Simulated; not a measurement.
**What spin–orbit coupling does to the bands of LiHg**

```
Li Hg
1.0
     3.28700    0.00000    0.00000
     0.00000    3.28700    0.00000
     0.00000    0.00000    3.28700
Li Hg
1 1
Direct
  0.00000 0.00000 0.00000
  0.50000 0.50000 0.50000
```

Atom numbers follow the list: Li1, Hg2.

The cell is COD entry 9008816, as deposited and not checked against the literature; nothing was relaxed.

Levels of theory: DFT, PBE, all-electron LAPW, scalar-relativistic; DFT, PBE, all-electron LAPW, Dirac equation with spin-orbit coupling.

Numerical set-up: a Γ-centred 12×12×12 k mesh, Fermi–Dirac smearing of 0.05 eV, basis error target 0.25 meV/atom, no spin polarisation.

Levels between -8 and 5 eV, each run counted from its own valence-band top where it has a gap, else its Fermi level. Scalar levels are listed once for both spins; with the coupling every spinor state is counted. Levels near the edges of the range can cross them.

(1) At Γ (0.000, 0.000, 0.000) the scalar-relativistic levels are -7.97 (×2), -6.78 (×3). What are they with spin–orbit coupling?

(2) At R (0.500, 0.500, 0.500) the scalar-relativistic levels are -7.86 (×3), -6.32 (×2), 1.08, 2.40 (×3). What are they with spin–orbit coupling?

Answers

(1) -6.51 (×4), -5.91 (×2), 4.38 (×2).

(2) -7.12 (×2), -5.87 (×4), 1.19 (×2), 1.32 (×2), 2.97 (×4).

Time and hardware: of two timed runs behind this (inputs of 2 atoms), the shorter took 14 s of wall time and the longer 3 min, on one thread of AMD EPYC 9R14 (Zen 4) or Arm Neoverse V1. Launch command: `dft run input.yaml --threads 1 --pin off --max-ram 2048MiB --backend cpu --events-out ev --progress --plain --runs-dir out`. The hosts were shared, and the program was a development build.
